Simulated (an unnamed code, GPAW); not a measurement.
PbS: GLLB-SC, run from Python

These are simulated results from GPAW 26.7.0, not measurements. The cell began as a measured structure and was relaxed with r2SCAN+rVV10 in plane waves (unnamed code). All runs are without spin polarisation.

The symmetry is Fm-3m (No. 225, cubic); a = 5.941 Å in the conventional setting, 26.21 Å³ an atom. Around Pb lie 6 S at 2.97 Å; around S lie 6 Pb at 2.97 Å.

GLLB-SC is a model potential. Its fundamental gap is the Kohn-Sham gap plus a derivative discontinuity, which the script evaluates at the band edges among the listed k points. Its total energy isn't variational and serves nothing here.

The script, run.py:

```python
import json
from ase import Atoms
from gpaw import GPAW, PW, FermiDirac

atoms = Atoms(['Pb', 'S'],
              cell=[[0.0, 2.97056832, 2.97056832], [2.97056832, 0.0, 2.97056832], [2.97056832, 2.97056832, 0.0]],
              scaled_positions=[[0.0, 0.0, 0.0], [0.5, 0.5, 0.5]],
              pbc=True)
calc = GPAW(mode=PW(400), xc='GLLBSC', kpts={'size': (6, 6, 6), 'gamma': True},
            occupations=FermiDirac(0.02), maxiter=100, legacy_gpaw=True, txt='gpaw.txt')
atoms.calc = calc
res = {'energy': atoms.get_potential_energy(force_consistent=True)}
res['electrons'] = calc.get_number_of_electrons()
res['k'] = calc.get_ibz_k_points().tolist()
res['levels'] = [calc.get_eigenvalues(kpt=i).tolist() for i in range(len(res['k']))]
points = [[0.0, 0.0, 0.0], [0.5, 0.0, 0.5], [0.625, 0.25, 0.625], [0.375, 0.375, 0.75], [0.5, 0.5, 0.5], [0.5, 0.25, 0.75], [0.0, 0.0, 0.5]]
bands = calc.fixed_density(kpts=points, symmetry='off', nbands=round(res['electrons']) // 2 + 6, convergence={'bands': -2}, txt='bands.txt')
res['points'] = [bands.get_eigenvalues(kpt=i).tolist() for i in range(len(points))]
homo, lumo = bands.get_homo_lumo()
potential = calc.hamiltonian.xc.response.calculate_discontinuity_potential(homo, lumo)
res['discontinuity'] = bands.hamiltonian.xc.response.calculate_discontinuity(potential)
json.dump(res, open('results.json', 'w'))
print('free energy (eV):', round(res['energy'], 5))
```

Command: `python run.py`.

The log gpaw.txt, trimmed of paths, versions and times, then the last line on the terminal. An iter line gives the energy in eV and the logarithms of the changes of orbitals (plane waves alone) and density (c: converged):

```
___ ___ ___ _ _ _
 |   |   |_  | | | |

 | | | | | . | | | |

 |__ |  _|___|_____|  26.7.0
 |___|_|

Input parameters:
  kpts: {gamma: True,
         size: (6, 6, 6)}
  maxiter: 100
  mode: {ecut: 400.0,
         name: pw}
  occupations: {fixmagmom: False,
                name: fermi-dirac,
                width: 0.02}
  xc: GLLBSC

System changes: positions, numbers, cell, pbc, initial_charges, initial_magmoms

Initialize ...

species:
  Pb:
    name:    Lead
    Z:       82.0
    valence: 14
    core:    68
    charge:  0.0  # [|e|]
    compensation charges:
      type: gauss
      rc: 0.38  # [Å]
      lmax: 2
    cutoffs:
      filter: 2.36  # [Å]
      core: 2.43  # [Å]
    projectors
    | kind |    occ | energy [eV] | rcut [Å] |

    |------|--------|-------------|----------|

    |   6s |  2.000 |     -13.011 |    1.259 |

    |   6p |  2.000 |      -4.841 |    1.275 |

    |   5d | 10.000 |     -22.546 |    1.217 |

    |    s |        |      14.200 |    1.259 |

    |    p |        |      22.370 |    1.275 |

    |    d |        |       4.665 |    1.217 |

    Using partial waves for Pb as LCAO basis

  S:
    name:    Sulfur
    Z:       16.0
    valence: 6
    core:    10
    charge:  0.0  # [|e|]
    compensation charges:
      type: gauss
      rc: 0.24  # [Å]
      lmax: 2
    cutoffs:
      filter: 1.77  # [Å]
      core: 1.66  # [Å]
    projectors
    | kind |    occ | energy [eV] | rcut [Å] |

    |------|--------|-------------|----------|

    |   3s |  2.000 |     -20.260 |    0.974 |

    |   3p |  4.000 |     -10.120 |    0.979 |

    |    s |        |       6.952 |    0.974 |

    |    p |        |      17.091 |    0.979 |

    |    d |        |       0.000 |    0.900 |

    Using partial waves for S as LCAO basis

Reference energy: -577966.790379  # eV

Spin-paired calculation

Convergence criteria:
 Maximum [total energy] change in last 3 cyles: 0.0005 eV / valence electron
 Maximum integral of absolute [dens]ity change: 0.0001 electrons / valence electron
 Maximum integral of absolute [eigenst]ate change: 4e-08 eV^2 / valence electron
 Maximum number of scf [iter]ations: 100
 (Square brackets indicate name in SCF output, whereas a 'c' in
 the SCF output indicates the quantity has converged.)

Symmetries present (total): 48

  ( 1  0  0)  ( 1  0  0)  ( 1  0  0)  ( 1  0  0)  ( 1  0 -1)  ( 1  0 -1)
  ( 1  0 -1)  ( 1 -1  0)  ( 0  1  0)  ( 0  0  1)  ( 1  0  0)  ( 1 -1  0)
  ( 1 -1  0)  ( 1  0 -1)  ( 0  0  1)  ( 0  1  0)  ( 1 -1  0)  ( 1  0  0)

  ( 1  0 -1)  ( 1  0 -1)  ( 1 -1  0)  ( 1 -1  0)  ( 1 -1  0)  ( 1 -1  0)
  ( 0  1 -1)  ( 0  0 -1)  ( 1  0  0)  ( 1  0 -1)  ( 0 -1  1)  ( 0 -1  0)
  ( 0  0 -1)  ( 0  1 -1)  ( 1  0 -1)  ( 1  0  0)  ( 0 -1  0)  ( 0 -1  1)

  ( 0  1  0)  ( 0  1  0)  ( 0  1  0)  ( 0  1  0)  ( 0  1 -1)  ( 0  1 -1)
  ( 1  0  0)  ( 0  1 -1)  ( 0  0  1)  (-1  1  0)  ( 1  0 -1)  ( 0  1  0)
  ( 0  0  1)  (-1  1  0)  ( 1  0  0)  ( 0  1 -1)  ( 0  0 -1)  (-1  1  0)

  ( 0  1 -1)  ( 0  1 -1)  ( 0  0  1)  ( 0  0  1)  ( 0  0  1)  ( 0  0  1)
  ( 0  0 -1)  (-1  1  0)  ( 1  0  0)  ( 0  1  0)  ( 0 -1  1)  (-1  0  1)
  ( 1  0 -1)  ( 0  1  0)  ( 0  1  0)  ( 1  0  0)  (-1  0  1)  ( 0 -1  1)
[... 5 lines left out ...]
  ( 0 -1  1)  ( 0 -1  1)  ( 0 -1  0)  ( 0 -1  0)  ( 0 -1  0)  ( 0 -1  0)
  ( 0 -1  0)  (-1  0  1)  ( 1 -1  0)  ( 0  0 -1)  ( 0 -1  1)  (-1  0  0)
  ( 1 -1  0)  ( 0  0  1)  ( 0 -1  1)  (-1  0  0)  ( 1 -1  0)  ( 0  0 -1)

  (-1  1  0)  (-1  1  0)  (-1  1  0)  (-1  1  0)  (-1  0  1)  (-1  0  1)
  ( 0  1  0)  ( 0  1 -1)  (-1  0  1)  (-1  0  0)  ( 0  0  1)  ( 0 -1  1)
  ( 0  1 -1)  ( 0  1  0)  (-1  0  0)  (-1  0  1)  ( 0 -1  1)  ( 0  0  1)

  (-1  0  1)  (-1  0  1)  (-1  0  0)  (-1  0  0)  (-1  0  0)  (-1  0  0)
  (-1  1  0)  (-1  0  0)  ( 0  0 -1)  ( 0 -1  0)  (-1  1  0)  (-1  0  1)
  (-1  0  0)  (-1  1  0)  ( 0 -1  0)  ( 0  0 -1)  (-1  0  1)  (-1  1  0)

216 k-points: 6 x 6 x 6 Monkhorst-Pack grid + [1/12,1/12,1/12]
16 k-points in the irreducible part of the Brillouin zone
       k-points in crystal coordinates                weights
   0:     0.00000000    0.00000000    0.00000000          1/216
   1:     0.16666667    0.16666667    0.00000000          6/216
   2:     0.16666667    0.16666667    0.16666667          8/216
   3:     0.33333333    0.16666667    0.16666667         12/216
   4:     0.33333333    0.33333333   -0.33333333         12/216
   5:     0.33333333    0.33333333    0.00000000          6/216
   6:     0.33333333    0.33333333    0.16666667         24/216
   7:     0.33333333    0.33333333    0.33333333          8/216
   8:     0.50000000    0.33333333   -0.33333333         24/216
   9:     0.50000000    0.33333333   -0.16666667         12/216
          ...
  15:     0.50000000    0.50000000    0.50000000          4/216

Wave functions: Plane wave expansion
  Cutoff energy: 400.000 eV
  Number of coefficients (min, max): 941, 962
  Pulay-stress correction: 0.000000 eV/Ang^3 (de/decut=0.000000)
  Using FFTW library
  ScaLapack parameters: grid=1x1, blocksize=None
  Wavefunction extrapolation:
    Improved wavefunction reuse through dual PAW basis

Occupation numbers: Fermi-Dirac:
  width: 0.0200  # eV

Eigensolver
   Davidson(niter=2)

Densities:
  Coarse grid: 20*20*20 grid
  Fine grid: 40*40*40 grid
  Total Charge: 0.000000

Density mixing:
  Method: separate
  Backend: msr1
  Linear mixing parameter: 0.05
  old densities: 10
  Width of damping distribution: 1.1
  Damping of long wavelength oscillations: 20

Hamiltonian:
  XC and Coulomb potentials evaluated on a 40*40*40 grid
  Using the GLLBSC Exchange-Correlation functional
  External potential:
    NoExternalPotential

XC parameters: GLLBSC functional being used consists of
  -----------------------------------------------------------------------
  | Weight | Module     | Description                                   |

  -----------------------------------------------------------------------
  |  1.000 | SCREENING  | GGA_X_PBE_SOL with 2 nearest neighbor stencil |

  |  1.000 | RESPONSE   | eps=0.0500 eV                                 |

  |  1.000 | XC         | GGA_C_PBE_SOL with 2 nearest neighbor stencil |

  -----------------------------------------------------------------------

Total number of cores used: 1

Number of atoms: 2
Number of atomic orbitals: 13
Number of bands in calculation: 13
Number of valence electrons: 20
Bands to converge: occupied

... initialized

Initializing position-dependent things.

Density initialized from atomic densities
Creating initial wave functions:
  13 bands from LCAO basis set
Positions:
   0 Pb     0.000000    0.000000    0.000000    ( 0.0000,  0.0000,  0.0000)
   1 S      2.970568    2.970568    2.970568    ( 0.0000,  0.0000,  0.0000)

Unit cell:
           periodic     x           y           z      points  spacing
  1. axis:    yes    0.000000    2.970568    2.970568    20     0.1715
  2. axis:    yes    2.970568    0.000000    2.970568    20     0.1715
  3. axis:    yes    2.970568    2.970568    0.000000    20     0.1715

  Lengths:   4.201018   4.201018   4.201018
  Angles:   60.000000  60.000000  60.000000

Effective grid spacing dv^(1/3) = 0.1871

iter:   1   -11.266959
iter:   2   -10.756377   -0.68  -1.07
iter:   3    -9.833132   -1.59  -1.11
iter:   4    -9.634169   -2.07  -1.51
iter:   5    -9.777920   -1.82  -1.61
iter:   6    -9.538646   -2.46  -1.61
iter:   7    -9.526564   -3.44  -2.33
iter:   8    -9.526299   -3.85  -2.20
iter:   9    -9.522276c  -4.44  -2.51
iter:  10    -9.526716c  -3.79  -2.59
iter:  11    -9.526601c  -5.28  -3.61
iter:  12    -9.522915c  -6.13  -3.61
iter:  13    -9.524757c  -6.97  -3.70
iter:  14    -9.525066c  -7.59c -5.09c

Converged after 14 iterations.

Energy contributions relative to reference atoms: (reference = -577966.790379)

Kinetic:        +46.303271
Potential:      -44.078862
External:        +0.000000
XC:             -11.819043
Entropy (-ST):   -0.000000
Local:           +0.069567
SIC:             +0.000000
--------------------------
Free energy:     -9.525066
Extrapolated:    -9.525066

GLLBSC response reference energy: 5.52510 eV (from HOMO)

Showing only first 2 kpts
 Kpt  Band  Eigenvalues  Occupancy
  0     8      3.29487    2.00000
  0     9      3.29488    2.00000
  0    10     11.05077    0.00000
  0    11     11.05078    0.00000

  1     8      2.98479    2.00000
  1     9      4.36326    2.00000
  1    10      8.21391    0.00000
  1    11     10.61820    0.00000

Fermi level: 5.89838

Gap: 0.740 eV
Transition (v -> c):
  (s=0, k=15, n=9, [0.50, 0.50, 0.50]) -> (s=0, k=15, n=10, [0.50, 0.50, 0.50])
No difference between direct/indirect transitions

free energy (eV): -9.52507
```

The gap in the log is over the mesh alone; results.json adds the listed points. GLLB-SC gives a gap of 1.06 eV (0.740 eV Kohn-Sham over the listed points plus 0.317 eV discontinuity). On the same cell, plane-wave PBE (unnamed code, 8×8×8 k points and the special points) gives a gap of 0.38 eV and r2SCAN a gap of 0.63 eV; on shared hosts these took about 1.3 and 3.1 core-seconds on the 2-atom cell. Spin-orbit coupling, left out in all these runs, can cut or reorder the gap by tenths of an eV, up to about 1 eV with Pb or Bi.

Spin-orbit coupling is left out; in compounds of Pb, Bi, Tl or Hg it can lower a gap by up to about 1 eV, split its edges or invert the bands.
